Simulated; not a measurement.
The system is LaAlGe.

```
CELL_PARAMETERS angstrom
-2.16800 2.16800 7.41400
2.16800 -2.16800 7.41400
2.16800 2.16800 -7.41400
ATOMIC_POSITIONS crystal
La 0.50000 0.00000 0.50000
La 0.75000 0.75000 0.00000
Ge 0.91600 0.41600 0.50000
Ge 0.16600 0.16600 0.00000
Al 0.08230 0.58230 0.50000
Al 0.33230 0.33230 0.00000
```

Base run:

| Quantity | Value |
| --- | --- |
| Program | unnamed code |
| Functional | PBEsol |
| Potentials or basis | built-in PAW |
| Cutoff | 420 eV (not typed: the program's choice for these potentials) |
| k mesh | 9 × 9 × 9 |
| Occupations | fermi-dirac, width 0.05 eV |
| Spin | no spin polarisation |

Its results: band gap on the k mesh none (metal or under the smearing width); pressure -1.4 GPa; largest force 0.080 eV/Å.

Question: The run is repeated on the same cell with these changes: functional from PBEsol to r2SCAN; cutoff from 420 eV (not typed: the program's choice for these potentials) to 500 eV (not typed: the program's choice for these potentials). What comes out?

Answer: Band gap on the k mesh none (metal or under the smearing width); pressure 1.0 GPa; largest force 0.084 eV/Å.

Caveats: the PAW data sets come from PBE, with cores solved anew for the run's functional, which leaves a small shift of forces and pressure; the density of states is complete only up to the lowest level of the last band computed; the magnetic or orbital state may not be the lowest (some runs).

Time and hardware: of two timed runs behind this (inputs of 6 atoms), the shorter needed 56 s of wall time and the longer 1.9 min, on 2 threads of Intel Xeon Platinum 8375C (Ice Lake). Launch command: `dft run input.yaml --threads 2 --pin off --max-ram 5632MiB --backend cpu --events-out ev --progress --plain --runs-dir out`. The hosts were shared, and the program was a development build.
